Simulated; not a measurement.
Settings compared: YbSn$_{3}$

Input:

```yaml
crystal:
  lattice:
    - [4.6489104, 0.0, 0.0]
    - [0.0, 9.2978208, 0.0]
    - [0.0, 0.0, 4.6489104]
  atoms:
    - { symbol: Sn, position: [0.0, 0.25, 0.5] }
    - { symbol: Sn, position: [0.0, 0.75, 0.5] }
    - { symbol: Sn, position: [0.5, 0.0, 0.5] }
    - { symbol: Sn, position: [0.5, 0.5, 0.5] }
    - { symbol: Sn, position: [0.5, 0.25, 0.0] }
    - { symbol: Sn, position: [0.5, 0.75, 0.0] }
    - { symbol: Yb, position: [0.0, 0.0, 0.0] }
    - { symbol: Yb, position: [0.0, 0.5, 0.0] }
kpoints:
  mp_grid: { grid: [4, 2, 4], shift: [0, 0, 0] }
magnetization:
  spin_polarized: true
scf:
  occupations: { method: cold, width: 0.0261 }
hamiltonian:
  pseudopotentials: { kind: paw }
  xc: pbe
basis:
  ecutwfc: 420
output:
  forces: true
  stress: true
  eigenvalues: true
```

The command:

```bash
dft run input.yaml --threads 1 --pin off --max-ram 2560MiB --backend cpu --events-out ev --progress --plain --runs-dir out
```

Origin of the cell: a database entry, scaled a little.

Output of this run (shortened):

```
SCF iter   1: F=—  HF=-63730.006275 eV  Δρ=2.00e-1  dr2=6.48e1  dr2_m=2.22e1  M=10.284 μB ∫|m|=10.284 μB
SCF iter   2: F=—  HF=-63736.515836 eV  Δρ=9.49e-2  dr2=6.81e0  dr2_m=8.07e0  M=2.831 μB ∫|m|=2.878 μB  defer=16
SCF iter   3: F=—  HF=-63739.421585 eV  S|Δr|=    0.00e0  Δρ=1.16e-1  dr2=7.09e0  dr2_m=1.38e1  M=1.127 μB ∫|m|=1.161 μB  defer=187
SCF iter   4: F=—  HF=-63754.316833 eV  S|Δr|=    0.00e0  Δρ=4.80e-1  dr2=5.91e2  dr2_m=8.01e1  M=11.145 μB ∫|m|=11.166 μB  defer=173  recentre
SCF iter   5: F=—  HF=-63740.205754 eV  S|Δr|=    0.00e0  Δρ=8.92e-2  dr2=9.45e0  dr2_m=5.40e0  M=0.890 μB ∫|m|=0.895 μB  defer=99
[… 11 lines left out …]
SCF iter  17: F=—  HF=-63738.412199 eV  S|Δr|=    0.00e0  Δρ=5.31e-5  dr2=1.29e-5  dr2_m=4.24e-7  M=0.487 μB ∫|m|=0.494 μB  defer=206
SCF iter  18: F=—  HF=-63738.412199 eV  S|Δr|=    0.00e0  Δρ=4.92e-6  dr2=8.24e-8  dr2_m=6.18e-9  M=0.486 μB ∫|m|=0.493 μB  defer=206
SCF iter  19: F=-63738.412199 eV  HF=-63738.412199 eV  S|Δr|=    0.00e0  Δρ=2.10e-6  dr2=3.80e-8  dr2_m=1.09e-10  M=0.486 μB ∫|m|=0.492 μB
SCF iter  20: F=-63738.412199 eV  HF=-63738.412199 eV  S|Δr|=    0.00e0  Δρ=5.86e-7  dr2=8.27e-10  dr2_m=1.90e-10  M=0.486 μB ∫|m|=0.492 μB
SCF iter  21: F=-63738.412199 eV  HF=-63738.412199 eV  S|Δr|=    0.00e0  Δρ=6.31e-7  dr2=1.89e-9  dr2_m=6.83e-11  M=0.486 μB ∫|m|=0.492 μB
SCF 1 converged in 21 iterations: F = -63738.412199 eV  dr2 = 1.89e-9
this state was not tested for a lower state beside it, because cold or Methfessel-Paxton smearing, or corrected tetrahedra, fill the levels in a way that the test cannot read (fill_not_monotonic; see scf.lower_state_search)
SCF converged after 21 iterations
an eigenvalue changed by more than its tolerance at an iteration that met the thresholds in force, so the SCF went on 1 time: the last check found none over its tolerance
Magnetization: 0.4860 μB (66.2430 up, 65.7570 down)
Absolute magnetization: 0.4924 μB (∫|ρ↑−ρ↓|, with the PAW one-centre terms)
Spin contamination: 0.0002 ħ² per cell (⟨S²⟩ above its minimum at these occupations)
Per-site moments (μB) at R_I (Å): [(0.025865, 1.356001), (0.025865, 1.356001), (0.025865, 1.356001), (0.025865, 1.356001), (0.025865, 1.356001), (0.025865, 1.356001), (0.091836, 1.356001), (0.091836, 1.356001)]
Free energy (F): -63738.412199 eV
Harris-Foulkes:  -63738.412199 eV  (|F-HF|=1.51e-9)
Internal energy: -63738.412734 eV  (E = F + TS)
E sigma→0 (E₀):  -63738.412377 eV
Entropy (-TS):   0.000536 eV (0.067 meV/atom)
Fermi energy:    13.054805 eV
--- Per-component energies (eV) ---
  E_band       = -202.773060
  E_kinetic    = 1842.619856
  E_local      = -16613.468638  (includes V_loc(G=0)·N_el)
  E_nonlocal   = 891.406512
  E_hartree    = 8277.097358
  E_xc         = -2630.079270
  E_vxc        = -993.924019  (∫ρ·V_xc dr)
  E_paw        = -39517.015940  (= ΣΔE_a)
  E_vpaw       = -1883.607459  (= ΣTr[D̂ρ^β])
  E_aug_tail   = 0.000003  (compensation charges beyond the density's cutoff)
  E_ewald      = -15988.972615
  E_smearing   = 0.000536  (= −TS)
[… 6 lines left out …]
  atom   4  Sn     0.000000    -0.000000     0.000000
  atom   5  Sn     0.000000     0.000000     0.000000
  atom   6  Sn     0.000000     0.000000     0.000000
  atom   7  Yb     0.000000     0.000000    -0.000000
  atom   8  Yb     0.000000     0.000000     0.000000
  max |Σ_I F_I| component: 0.0 eV/Å
--- Stress (GPa, compression-positive) ---
        2.192822       0.000000       0.000000
       -0.000000       2.192819       0.000000
        0.000000      -0.000000       2.192822
  P = ⅓ Tr σ = 2.1928 GPa (21.928 kbar)
```

The same input was run again with these changes:

1. `scf.occupations.width` 0.0261 → default; `scf.occupations.method` cold → tetrahedron_uncorrected; `hamiltonian.pseudopotentials` { kind: paw } → { kind: paw, source: jth }
2. `hamiltonian.xc` pbe → pbesol

```json
{"run": "base", "end": "converged", "SCF iterations": "21", "P (GPa)": "2.19", "max force component (eV/Å)": "0.000", "moment (μB)": "0.49", "ΔE(σ→0) (meV/atom)": "0"}
{"run": "1", "end": "converged", "SCF iterations": "26", "P (GPa)": "2.31", "max force component (eV/Å)": "0.000", "moment (μB)": "0.00", "ΔE(σ→0) (meV/atom)": "–"}
{"run": "2", "end": "converged", "SCF iterations": "25", "P (GPa)": "-1.11", "max force component (eV/Å)": "0.000", "moment (μB)": "0.51", "ΔE(σ→0) (meV/atom)": "–"}
```

Energies are compared only where functional, datasets, charge and starting cell are the same.

Caveats of the base run: f shells without a U or exact exchange are poorly placed; no spin-orbit coupling, though heavy elements are present; one start, so the magnetic state may not be the lowest; spin is on but no moment was typed; the k mesh is coarse if the cell is a metal.

Run 1: a starting moment was lost; the cutoff lies below the datasets' advice.

The base run ran for 59 s on 1 thread of Intel(R) Xeon(R) Platinum 8259CL CPU @ 2.50GHz (Skylake/Cascade Lake), with other jobs on the host, peak memory 0.77 GiB, from the program's own first density.
